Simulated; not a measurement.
## TiAl: Li interstitial

Theory: DFT PBE, scalar-relativistic, plane waves, PAW. Run with 420 eV cutoff, 4×4×4 k-mesh, Gaussian smearing of 0.10 eV, no spin polarisation.

Host crystal, relaxed:

```
Ti Al
1.0
     2.82164    0.00000    0.00000
     0.00000    2.82164    0.00000
     0.00000    0.00000    4.07827
Ti Al
1 1
Direct
  0.50000 0.50000 0.50000
  0.00000 0.00000 0.00000
```

Supercell of 32 atoms, rows in host cell vectors: 0 0 -2; 2 2 -1; 2 -2 -1. Atoms relax at the host's cell from a start displaced at random by 0.06 Å near the defect, so other minima may exist. The cell is small, so energies carry finite-size errors of tenths of an eV. The host is a metal. Atoms are taken from and returned to the elements' standard states.

Defect: Li interstitial at (0.000, 0.500, 0.250) of the host cell.

Question: What is the formation energy of the neutral defect?

Answer: 2.66 eV.

Question: Does the neutral defect carry a moment, and how do its surroundings relax?

Answer: The neutral run had no spin polarisation, so a moment wasn't tested. The nearest neighbours before are 2 Ti at 1.74 Å, 2 Al at 1.74 Å; after relaxation the atoms near the site are 2 Al at 2.21 Å, 2 Al at 2.22 Å, 2 Ti at 2.33 Å; the largest move is 1.72 Å.

Run times: 5 of the runs behind this took 1.9 s to 10 min of wall time each (median 5.6 s), on 1 to 4 threads of Arm Neoverse V1 or Intel Xeon 6975P-C (Granite Rapids), where recorded. Some machines were shared with other jobs. The program was a development build.
